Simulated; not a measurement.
# ZrO2: element swaps in one structure

What happens to the structure of ZrO2 under Zr → Pb; Zr → Sn? Each swap replaces an element on all its sites; cell and atoms are relaxed again.

Method: DFT r2SCAN, scalar-relativistic, plane waves, PAW.

1 further run of the same task is left out (set aside as unsound or not needed).

## Step 1: Starting point

Symmetry: Fm-3m, No. 225, cubic system. Conventional cell: a = 5.089 Å, b = 5.089 Å, c = 5.089 Å, α = 90.00°, β = 90.00°, γ = 90.00°. Around Zr (site symmetry m-3m) lie 8 O at 2.20 Å. O (site symmetry -43m) has 4 Zr at 2.20 Å as nearest neighbours.

Coordinates:

```
CELL_PARAMETERS angstrom
0.00000 2.54458 2.54458
2.54458 0.00000 2.54458
2.54458 2.54458 0.00000
ATOMIC_POSITIONS crystal
Zr 0.00000 0.00000 0.00000
O 0.25000 0.25000 0.25000
O 0.75000 0.75000 0.75000
```

It goes back to an entry of the Materials Project, which need not be the stable form.

It is the result of an earlier relaxation at this level (volume 10.98 Å³/atom; gap on the mesh: 3.89 eV).

## Step 2: The gap over the whole zone

The input, input.yaml:

```yaml
crystal:
  lattice:
    - [0.0, 2.5445789511, 2.5445789511]
    - [2.5445789511, 0.0, 2.5445789511]
    - [2.5445789511, 2.5445789511, 0.0]
  atoms:
    - { symbol: Zr, position: [0.0, 0.0, 0.0] }
    - { symbol: O, position: [0.25, 0.25, 0.25] }
    - { symbol: O, position: [0.75, 0.75, 0.75] }
basis:
  ecutwfc: 500
kpoints:
  mp_grid: { grid: [8, 8, 8] }
  band_path: { path: [VBM, CBM], npoints: 2 }
hamiltonian:
  xc: r2scan
scf:
  occupations: { method: gaussian, width: 0.02 }
output:
  forces: true
  stress: true
  eigenvalues: true
checkpoint:
  read: start.run
  write: ck
  compress: false
  write_wavefunctions: false
  write_every: 100000
```

Run with:

```bash
$ dft run input.yaml --threads 1 --pin off --max-ram 2560MiB --backend cpu --events-out ev --progress --plain --runs-dir out
```

Log, cut to the lines that bear on the results:

```text
[...]
SCF converged after 2 iterations
Free energy (F): -5338.059400 eV
[...]
E sigma→0 (E₀):  -5338.059400 eV
Fermi energy:    13.789485 eV
[...]
--- Forces (eV/Å), atoms counted from 1 ---
  atom   1  Zr     0.00000000    -0.00000000    -0.00000000
  atom   2  O      0.00000000    -0.00000000    -0.00000000
  atom   3  O      0.00000000    -0.00000000    -0.00000000
[...]
--- Stress (GPa, compression-positive) ---
        0.025836       0.000000       0.000000
        0.000000       0.025836      -0.000000
        0.000000       0.000000       0.025836
  P = ⅓ Tr σ = 0.0258 GPa (0.258 kbar)
--- Band table (eV; the first three rows and the last of 29) ---
  k-point 0: bands = ["-37.7348", "-14.8239", "-14.8239", "-14.8239", "-7.3519", "-4.8220", "6.5279", "6.5279", "6.5279", "11.2969", "11.2969", "11.2969", "15.7329", "15.7329", "19.0358", "21.8171"]
[...]
```


start.run is the saved state of the run that this one goes on from.

The edges found: valence top at (0.000, 0.500, 0.500), conduction bottom at (0.000, 0.000, 0.000), gap 3.887 eV.

## Step 3: Zr → Pb: the starting cell

PbO2 starts from the relaxed positions of ZrO2, with all lengths scaled by 0.939, a guess from tabulated radii.

## Step 4: Quick check of gap, pressure and forces (PbO2)

The input, input.yaml:

```yaml
crystal:
  lattice:
    - [0.0, 2.3888286791, 2.3888286791]
    - [2.3888286791, 0.0, 2.3888286791]
    - [2.3888286791, 2.3888286791, 0.0]
  atoms:
    - { symbol: Pb, position: [0.0, 0.0, 0.0] }
    - { symbol: O, position: [0.25, 0.25, 0.25] }
    - { symbol: O, position: [0.75, 0.75, 0.75] }
basis:
  ecutwfc: 500
kpoints:
  mp_grid: { grid: [6, 6, 6] }
hamiltonian:
  xc: r2scan
scf:
  occupations: { method: gaussian, width: 0.1 }
output:
  forces: true
  stress: true
  eigenvalues: true
```

Run with:

```bash
$ dft run input.yaml --threads 1 --pin off --max-ram 2560MiB --backend cpu --events-out ev --progress --plain --runs-dir out
```

Log, cut to the lines that bear on the results:

```text
[...]
SCF converged after 6 iterations
Free energy (F): -13052.634901 eV
[...]
E sigma→0 (E₀):  -13052.634901 eV
Fermi energy:    17.393081 eV
[...]
--- Forces (eV/Å), atoms counted from 1 ---
  atom   1  Pb    -0.00000000     0.00000000    -0.00000000
  atom   2  O     -0.00000000    -0.00000000    -0.00000000
  atom   3  O      0.00000000     0.00000000     0.00000000
[...]
--- Stress (GPa, compression-positive) ---
      115.444822       0.000000       0.000000
        0.000000     115.444822       0.000000
        0.000000       0.000000     115.444822
  P = ⅓ Tr σ = 115.4448 GPa (1154.448 kbar)
--- Band table (eV; the first three rows and the last of 16) ---
  k-point 0: bands = ["-6.6004", "-1.0030", "-0.5186", "-0.5186", "-0.5186", "0.5302", "0.5302", "14.2731", "14.2731", "14.2731", "14.4610", "14.4610", "14.4610", "18.0145", "25.4623", "25.4623", "25.4623"]
[...]
```

Run time: 1.5 s. Hardware: 1 thread of Oxide Virtual Turin-like (Zen 5), shared host; peak memory 0.39 GiB.

The probe gives pressure 115.4 GPa, largest force 0.00 eV/Å, gap on this mesh 1.26 eV. With stress or forces this large, a rough relaxation on a coarse mesh goes ahead of the careful one.

(Continued in part 2 of 4.)
